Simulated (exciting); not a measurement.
**LiBr under changes of volume**

One of the cells (20.812 Å³/atom); the others are scaled copies at fixed shape and fractional positions:

```
Br Li
1.0
     0.00000    2.75065    2.75065
     2.75065    0.00000    2.75065
     2.75065    2.75065    0.00000
Br Li
1 1
Direct
  0.50000 0.50000 0.50000
  0.00000 0.00000 0.00000
```

| Property | Result |
| --- | --- |
| Program | exciting sodium |
| Functional | PBE |
| Potentials or basis | all-electron LAPW+lo, shipped species files, valence relativity zora |
| rgkmax | 7.6 |
| k mesh | 8 × 8 × 8 |
| Occupations | fermi-dirac, width 0.05 eV |
| Spin | no spin polarisation |

| volume (Å³/atom) | energy over the lowest point (meV/atom) | gap on the mesh (eV) |
| --- | --- | --- |
| 19.563 | 9.42 | 5.22 |
| 19.979 | 4.68 | 5.12 |
| 20.395 | ? | ? |
| 20.812 | 0.12 | 4.94 |
| 21.228 | 0.00 | 4.86 |
| 21.644 | 1.31 | 4.78 |
| 22.060 | 3.36 | 4.70 |

What does the run at 20.395 Å³/atom give?

Energy over the lowest point 1.74 meV/atom; gap on the mesh 5.03 eV.

Worked out: A Birch-Murnaghan fit of order 3 (a polynomial in V^(-2/3)) to the other rows has its minimum at 21.04 Å³/atom with B0 = V·E''(V) = 25 GPa and B' = 5.4. It gives 1.61 meV/atom at 20.395 Å³/atom, against the run's 1.74. A straight line through the other rows of the gap, of slope -4.31 eV per unit of ln V (its deformation potential), gives 5.03 eV, against the run's 5.03.

Energies are extrapolated to zero smearing.

Caveats: this treatment of relativity tilts energy against volume in heavier elements, by up to 2 % in the volume.

Spin-orbit coupling on Br is left out.

Run times: 7 timed runs behind this (PBE equation of state; inputs of 2 atoms) took 1.7 to 2.4 min of wall time each (median 1.9 min), on one thread of Arm Neoverse V2. Launch command: `OMP_NUM_THREADS=1 exciting_smp`. The hosts were shared with other jobs.
